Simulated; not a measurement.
A 2-atom cell of SnS started from a crystallographic database was put through the program (plane waves). The geometry is the r2SCAN+rVV10 minimum.

The cell given to it:
```xyz
2
Lattice="0.0000 2.8884 2.8884 2.8884 0.0000 2.8884 2.8884 2.8884 0.0000" Properties=species:S:1:pos:R:3 pbc="T T T"
Sn    2.8884    2.8884    2.8884
S     0.0000    0.0000    0.0000
```

The log, with set-up remarks and timings taken out:
```
scf.n_extra_bands = 4 over 10 filled bands (N_el = 20.0): the run solves 14 bands
Crystal: 2 atoms, lattice volume = 48.196 Å³
Basis set: ecut = 420 eV, 941 PW (Γ)
Bands: 14, of which v1, the nominal top of the filled ones, is band 10 counted from 1 (9 counted from 0)
Symmetry: 48 space group operations
Space group: Fm-3m (ITA 225)
k-points: 16 of 216
[warm-up without exact exchange]
SCF 1 stopped early in 3 iterations: F = -6927.106771 eV  dr2 = 1.19e-5
[exact exchange on]
SCF 2 stopped early in 6 iterations: F = -6930.999556 eV  dr2 = 4.12e-6
hybrid outer 1: dexx = +8.385e-3 eV, tail = 5.03e-5 eV
SCF 3 converged in 4 iterations: F = -6930.999313 eV  dr2 = 3.15e-9
hybrid outer 2: dexx = +1.127e-6 eV, tail = 1.57e-8 eV, Δε = 4.07e-3 eV
Free energy (F): -6930.999313 eV
Fermi energy:    8.862815 eV
--- Per-component energies (eV) ---
  E_band       = -139.659216
  E_kinetic    = 290.432280
  E_local      = -1045.087838
  E_nonlocal   = -5.499127
  E_hartree    = 600.177917
  E_xc         = -368.231922
  E_vxc        = -142.439407
  E_exx        = -55.479752
  E_paw        = -4793.627569
  E_vpaw       = -326.459923
  E_ewald      = -1553.868135
  E_core_change = 0.184835
--- Forces (eV/Å), atoms counted from 1 ---
  atom   1  Sn      0.00000      0.00000      0.00000
  atom   2  S       0.00000      0.00000      0.00000
--- Stress (GPa, compression-positive) ---
        0.617605       0.000000       0.000000
        0.000000       0.617605       0.000000
        0.000000       0.000000       0.617605
  P = ⅓ Tr σ = 0.6176 GPa (6.176 kbar)
--- Band table (eV; the first three rows and the last of 16) ---
  k-point 0: bands = […, -15.6690, -7.5749, 3.0870, 5.1664, 5.1664, 5.1664, 14.6883, 14.6883, 14.6883, 15.5549]
  k-point 1: bands = […, -15.6644, -7.3289, 1.6368, 5.2104, 5.2104, 6.4173, 12.8451, 13.1410, 13.1410, 15.8143]
  k-point 2: bands = […, -15.6543, -6.7261, -0.2289, 5.3386, 5.3386, 7.8782, 10.8461, 11.4542, 11.4542, 16.6680]
  k-point 15: bands = […, -15.6416, -5.9099, 0.6965, 1.8995, 2.9333, 6.0548, 12.3801, 13.3501, 14.8329, 16.3496]
```

Levels at the listed points, from bands.tsv (eV from the Fermi energy, bands near the gap, counted from 0):
```tsv
# k_distance	band_5	band_6	band_7	band_8	band_9	band_10	band_11	band_12	band_13
# fermi_ev = 8.862815
# [0, 0, 0] at k_distance = 0.000000
# [0.5, 0, 0.5] at k_distance = 1.087648
# [0.625, 0.25, 0.625] at k_distance = 1.472189
# [0.375, 0.375, 0.75] at k_distance = 2.138235
# [0.5, 0.5, 0.5] at k_distance = 2.804280
# [0.5, 0.25, 0.75] at k_distance = 3.573363
# [-0.061198, -0.053223, 0.47819] at k_distance = 4.438061
# [-0.0625, -0.0507, 0.477214] at k_distance = 4.444587
# [0.5, 0.475, 0.525] at k_distance = 5.579987
# levels_relative_to = fermi_ev
0.000	-16.438	-5.776	-3.696	-3.696	-3.696	5.825	5.825	5.825	6.692
1.088	-14.800	-7.388	-7.027	-5.256	-5.256	3.513	6.557	6.557	6.634
1.472	-14.808	-8.578	-6.915	-4.705	-3.450	3.783	4.514	5.945	6.458
2.138	-14.808	-8.578	-6.915	-4.705	-3.450	3.783	4.514	5.945	6.458
2.804	-15.194	-9.952	-3.438	-3.438	0.000	0.745	1.936	1.936	9.243
3.573	-14.764	-8.389	-6.483	-6.483	-1.790	2.331	5.275	5.275	8.713
4.438	-15.181	-9.904	-3.722	-3.481	0.121	0.305	2.019	2.605	9.088
4.445	-15.181	-9.905	-3.718	-3.485	0.121	0.304	2.023	2.598	9.091
5.580	-15.184	-9.930	-3.591	-3.476	0.180	0.331	1.999	2.351	9.160
```
In order the rows are Γ, X, U, K, L, W, (-0.061, -0.053, 0.478), (-0.062, -0.051, 0.477), L–W (0.10).

Q: Which of these blocks stood in the input: relax, gw, phonons, dielectric, magnetization (spin_orbit)?

A: None of them. A single point prints forces and stress when the output block asks for them.

Q: Which k mesh was typed?

A: 6×6×6, Γ-centred.

Q: How were the bands filled?

A: Fixed occupations.

Q: Which functional?

A: PBE0. The exchange loop and the term E_exx show exact exchange. The lines shown narrow the functional down without fixing it; this is the one that was run.

With PBE0 the valence top lies at L–W (0.10 of the way from L) and the conduction bottom at k = (-0.062, -0.051, 0.477), 0.12 eV higher; the smallest vertical gap, at L–W (0.10 of the way from L), is 0.15 eV.

Command: `dft run input.yaml --threads 2 --pin off --max-ram 2211MiB --backend cpu --events-out ev --progress --plain --runs-dir out`.

The values are computed, spin-unpolarised, and not measurements.

No spin-orbit coupling is included; it can move band edges with weight on the heavy atoms by tenths of an eV.

The stress of a hybrid is loosely converged in these runs.

The meshes of the hybrids are coarse, so their gaps aren't converged to the digits shown.

Run times: 4 timed runs behind this (inputs of 2 atoms) needed 1.1 to 61 s of wall time each, on 2 threads (processor not recorded). For example: PBE band structure, 1.1 s; r2SCAN+rVV10 relaxation, 9.5 s; PBE0 single point, 61 s. This isn't a like-for-like benchmark. The program was a development build.
